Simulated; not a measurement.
# Trial inputs on ScRu

The reference input for the program (plane-wave DFT with PAW):

```yaml
crystal:
  lattice:
    - [3.1985335, 0.0, 0.0]
    - [0.0, 3.1985335, 0.0]
    - [0.0, 0.0, 3.1985335]
  atoms:
    - { symbol: Sc, position: [0.5, 0.5, 0.5] }
    - { symbol: Ru, position: [0.0, 0.0, 0.0] }
basis:
  ecutwfc: 420
kpoints:
  mp_grid: { grid: [8, 8, 8] }
hamiltonian:
  xc: pbe
scf:
  occupations: { method: gaussian, width: 0.1 }
output:
  forces: true
  stress: true
  eigenvalues: true
```

Command:

```bash
dft run input.yaml --threads 1 --pin off --max-ram 1331MiB --backend cpu --events-out ev --progress --plain --runs-dir out
```

The run converges in 6 SCF iterations on 35 irreducible k-points: pressure 1.50 GPa, no gap.

The inputs are trials, many of them unsound on purpose. Their numbers show the effect of the settings and aren't properties of the material. Each trial's input is given as a difference from the reference's; energies are extrapolated to zero smearing where there is one, and pressure is positive in compression.

Trial 1:

```diff
 basis:
-  ecutwfc: 420
+  ecutwfc: 430
 scf:
-  occupations: { method: gaussian, width: 0.1 }
+  occupations: { method: fixed }
+  mixing: { algorithm: broyden, ndim: 6, preconditioner: local_kerker }
+  max_iter: 74
```

The program refuses the input:

```text
Error: inconsistent input (scf.occupations.method, magnetization): a σ = 0 step fill (method: fixed, or a smearing width below the step floor) cannot realise an odd electron count (27) without a locked total moment — the per-k integer fill puts the same N_el/2 bands in each spin channel …
```

Next try, with these keys changed back:

```diff
 scf:
-  occupations: { method: fixed }
+  occupations: { method: gaussian, width: 0.1 }
```

The run converges in 5 SCF iterations on 35 irreducible k-points: energy 0.18 meV per atom below the reference, pressure 1.50 GPa, no gap.

Trial 2:

```diff
 scf:
-  occupations: { method: gaussian, width: 0.1 }
+  occupations: { method: fermi_dirac, width: "600 K" }
+  n_extra_bands: 5
```

The run converges in 6 SCF iterations on 35 irreducible k-points: energy 0.12 meV per atom below the reference, pressure 1.55 GPa, no gap.

Trial 3:

```diff
 crystal:
   lattice:
-    - [3.1985335, 0.0, 0.0]
-    - [0.0, 3.1985335, 0.0]
-    - [0.0, 0.0, 3.1985335]
+    - [3.0961357879, 0.0, 0.0]
+    - [0.0, 3.0961357879, 0.0]
+    - [0.0, 0.0, 3.0961357879]
 basis:
-  ecutwfc: 420
+  ecutwfc: 300
 hamiltonian:
-  xc: pbe
+  xc: r2scan
 scf:
+  n_extra_bands: 0
+  max_iter: 30
+  convergence: { dr2_threshold: "1e-8 eV" }
 output:
-  forces: true
+  forces: false
```

The program refuses the input:

```text
Error: inconsistent input (scf.n_extra_bands, scf.occupations.method): n_bands = 14 leaves no empty band above the 14 bands per channel that the deck's 27 electrons occupy, and the occupations search for the Fermi level (a smearing at a finite width, or tetrahedra): a level found among occupied bands alone can fill a metal as an insulator …
```

Next try, with these keys changed back:

```diff
 scf:
-  n_extra_bands: 0
```

The run converges in 9 SCF iterations on 35 irreducible k-points: pressure 16.53 GPa, no gap. It warns that the cutoff lies under the recommended one, 500 eV for these potentials; that the SCF threshold is loose for the stress.

Trial 4:

```diff
 crystal:
   atoms:
-    - { symbol: Sc, position: [0.5, 0.5, 0.5] }
-    - { symbol: Ru, position: [0.0, 0.0, 0.0] }
+    - { symbol: Sc, position: [0.5, 0.5, 0.5], spin: 5.0 }
+    - { symbol: Ru, position: [0.0, 0.0, 0.0], spin: 5.0 }
-basis:
-  ecutwfc: 420
+basis: {}
 hamiltonian:
+  pseudopotentials: { kind: nc }
 scf:
+  lower_state_search: "off"
 output:
+  populations: true
+magnetization:
+  spin_polarized: true
+  magnetic_field: 300
```

The run converges in 17 SCF iterations on 35 irreducible k-points: at 1143 eV, the cutoff that these potentials take when none is typed, pressure 1.55 GPa, no gap, cell moment 0.07 μB (in the typed magnetic field). It warns that the starting moments were lost.

Trial 5 (one atom moved):

```diff
 crystal:
   atoms:
-    - { symbol: Sc, position: [0.5, 0.5, 0.5] }
+    - { symbol: Sc, position: [0.5625286557, 0.5, 0.5] }
 basis:
-  ecutwfc: 420
+  ecutwfc: 300
+  ecutrho_ratio: 8
 kpoints:
-  mp_grid: { grid: [8, 8, 8] }
+  mp_grid: { kspacing: 1.3 }
 hamiltonian:
-  xc: pbe
+  xc: blyp
 scf:
-  occupations: { method: gaussian, width: 0.1 }
+  occupations: { method: cold, width: "0.005 Ry" }
+  convergence: { dr2_threshold: "1e-9 eV" }
+magnetization:
+  spin_polarized: true
+  initial_magnetization: 2.0
+  spin_locking: { lock_magnetization: hard }
```

The run converges in 15 SCF iterations on 6 irreducible k-points: pressure 16.31 GPa, largest force 1.028 eV/Å, no gap, cell moment 2.00 μB. It warns that the cutoff lies under the recommended one, 420 eV for these potentials; that the state wasn't tested for a lower one; that the SCF threshold is loose for the stress. Forces of BLYP on these PAW sets can be off by 10 %.

Trial 6:

```diff
 kpoints:
+  band_path: { path: [VBM, CBM], npoints: 5 }
 scf:
+  max_iter: 80
+  convergence: { dr2_threshold: "1e-9 eV" }
```

The run converges in 7 SCF iterations on 35 irreducible k-points: the reference's energy to 0.01 meV per atom, pressure 1.50 GPa, no gap. It warns that the SCF threshold is loose for the stress.

Trial 7:

```diff
 basis:
-  ecutwfc: 420
+  ecutwfc: 350
 kpoints:
+  band_path: { path: [[0, 0, 0], [0.5, 0, 0], [0.5, 0.5, 0.5]], npoints: 4 }
 scf:
+  lower_state_search: standard
+  convergence: { dr2_threshold: "1e-3 eV" }
+accuracy: low
```

The run converges in 6 SCF iterations on 35 irreducible k-points: energy 5.18 meV per atom above the reference, pressure 1.49 GPa, no gap. It warns that the cutoff lies under the recommended one, 420 eV for these potentials; that the SCF threshold is loose for the forces; that the SCF threshold is loose for the stress.

Trial 8:

```diff
 hamiltonian:
-  xc: pbe
+  xc: pw92
 scf:
+  mixing: { preconditioner: kerker, q_tf: 0.62 }
+  max_iter: 79
```

The run converges in 6 SCF iterations on 35 irreducible k-points: pressure -9.17 GPa, no gap.

Trial 9 (origin moved):

```diff
 crystal:
   atoms:
-    - { symbol: Sc, position: [0.5, 0.5, 0.5] }
-    - { symbol: Ru, position: [0.0, 0.0, 0.0] }
+    - { symbol: Sc, position: [0.548, 1.43, 1.102] }
+    - { symbol: Ru, position: [0.048, 0.93, 0.602] }
 basis:
-  ecutwfc: 420
+  ecutwfc: 150
 kpoints:
-  mp_grid: { grid: [8, 8, 8] }
+  mp_grid: { grid: [6, 1, 2] }
 hamiltonian:
-  xc: pbe
+  xc: revpbe
 scf:
-  occupations: { method: gaussian, width: 0.1 }
+  occupations: { method: fermi_dirac, width: 0.0084 }
+  mixing: { algorithm: anderson, ndim: 2 }
+  max_iter: 77
```

The run converges in 26 SCF iterations on 8 irreducible k-points: pressure -36.84 GPa (unreliable at so low a cutoff), no gap. It warns that the cutoff lies under the recommended one, 420 eV for these potentials; that the mesh lowers the symmetry.

Trial 10:

```diff
 kpoints:
-  mp_grid: { grid: [8, 8, 8] }
+  mp_grid: { grid: [2, 2, 2] }
+magnetization:
+  spin_polarized: true
+  initial_magnetization: 6.0
+  spin_locking: { lock_magnetization: hard }
```

The run converges in 9 SCF iterations on 4 irreducible k-points: energy 3.53 eV per atom above the reference, pressure 44.93 GPa, no gap, cell moment 6.00 μB. It warns that an atom started with the most moment that its open shells hold, not with the one typed; that the SCF threshold is loose for the stress.

Time and hardware: 11 of the runs behind this (inputs of 2 atoms) needed 1.8 to 36 s of wall time each (median 2.7 s), on one thread (processor not recorded). Among them: revPBE single point, 1.8 s; PBE single point (7 runs), 2.5 to 36 s each; r2SCAN single point, 3.8 s; BLYP single point, 4.8 s. The times give a sense of scale, and aren't a controlled comparison. The program was a development build.
